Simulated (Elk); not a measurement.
# NaF (Villiaumite) under changes of volume

One of the cells (12.487 Å³/atom); the others are scaled copies at fixed shape and fractional positions:

```
Na F
1.0
     0.00000    2.32000    2.32000
     2.32000    0.00000    2.32000
     2.32000    2.32000    0.00000
Na F
1 1
Direct
  0.00000 0.00000 0.00000
  0.50000 0.50000 0.50000
```

| Property | Result |
| --- | --- |
| Program | Elk 11.2.3 (patched build) |
| Functional | LDA |
| Potentials or basis | APW+lo converged |
| rgkmax | 10 |
| k mesh | 10 × 10 × 10 |
| Occupations | fermi-dirac, width 0.05 eV |
| Spin | no spin polarisation |

```tsv
volume (Å³/atom)	energy over the lowest point (meV/atom)	gap on the mesh (eV)
11.738	0.00	6.28
11.988	3.33	6.16
12.237	8.23	6.05
12.487	14.52	5.94
12.737	22.03	5.84
12.987	30.61	5.74
13.236	?	?
```

What does the run at 13.236 Å³/atom give?

Energy over the lowest point 40.15 meV/atom; gap on the mesh 5.65 eV.

Worked out: A Birch-Murnaghan fit of order 3 (a polynomial in V^(-2/3)) to the other rows has its minimum at 11.42 Å³/atom, just outside them, with B0 = V·E''(V) = 62 GPa and B' = 4.9. It gives 40.08 meV/atom at 13.236 Å³/atom, against the run's 40.15. A straight line through the other rows of the gap, of slope -5.33 eV per unit of ln V (its deformation potential), extrapolates to 5.63 eV, against the run's 5.65.

Energies are extrapolated to zero smearing.

A mesh can miss the band edges.

Run times: 7 timed runs behind this (LDA equation of state; inputs of 2 atoms) needed 19 to 21 s of wall time each (median 21 s), on 4 threads of Intel Xeon Platinum 8259CL (Skylake/Cascade Lake). Launch command: `OMP_NUM_THREADS=4 elk`. The hosts were shared, so the times are rough.
